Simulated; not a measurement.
## Sn-119 Mössbauer parameters in ZrSnF6

Cell: a measured structure from the Crystallography Open Database (COD), taken as it stands.

Space group P2/c (No. 13); a = 6.6119, b = 5.2503, c = 7.3928 Å, β = 120.40°.

| site | Wyckoff | site symmetry | x | y | z |
| --- | --- | --- | --- | --- | --- |
| Zr | 2e | 2 | 0.0000 | 0.5174 | 0.7500 |
| Sn | 2f | 2 | 0.5000 | 0.9690 | 0.2500 |
| F5 | 4g | 1 | 0.2378 | 0.7950 | 0.9173 |
| F9 | 4g | 1 | 0.1148 | 0.3151 | 0.0332 |
| F13 | 4g | 1 | 0.2981 | 0.3158 | 0.8082 |

One atom of each set is listed.

All values are calculated (DFT, PBE, plane waves and PAW, scalar-relativistic, 420 eV cutoff, Γ-centred 4×4×4 k-points, Fermi–Dirac smearing 0.02 eV), not measured.

Isomer shifts (against SnO₂) follow from the electron density at the nucleus, δ = α(ρ − ρ₀), with α = 0.099 mm s⁻¹ a₀³ and ρ₀ = 183191.44 a₀⁻³ from a line fitted to 8 measured compounds at this level of theory (rms miss 0.12 mm/s). ΔE_Q = ½eQV_zz(1 + η²/3)^½ with Q = -0.132 b for the 23.9 keV state.

Task: Where do the absorption lines lie?

Result: Sn (2 atoms a cell): δ = 4.22, |ΔE_Q| = 0.81 mm/s, a doublet at 3.82 and 4.63 mm/s.

The largest force is 0.3 eV/Å, so the atoms aren't at the calculated equilibrium and relaxing them would move these values. Without spin–orbit coupling (the program notes it for Sn) the gradients can shift by some per cent, and by up to a factor of two, as the program warns. Shifts outside the range of the fitted compounds (-0.5 to 3.2 mm/s for Sn) are extrapolations.

Time and hardware: the run behind this (16 atoms in its input) took 57 s of wall time on one thread of Arm Neoverse V2, with a peak memory of 0.75 GiB. Command: `dft run input.yaml --threads 1 --pin off --max-ram 3072MiB --backend cpu --events-out ev --progress --plain --runs-dir out`. The host was shared with other jobs. The program was a development build.
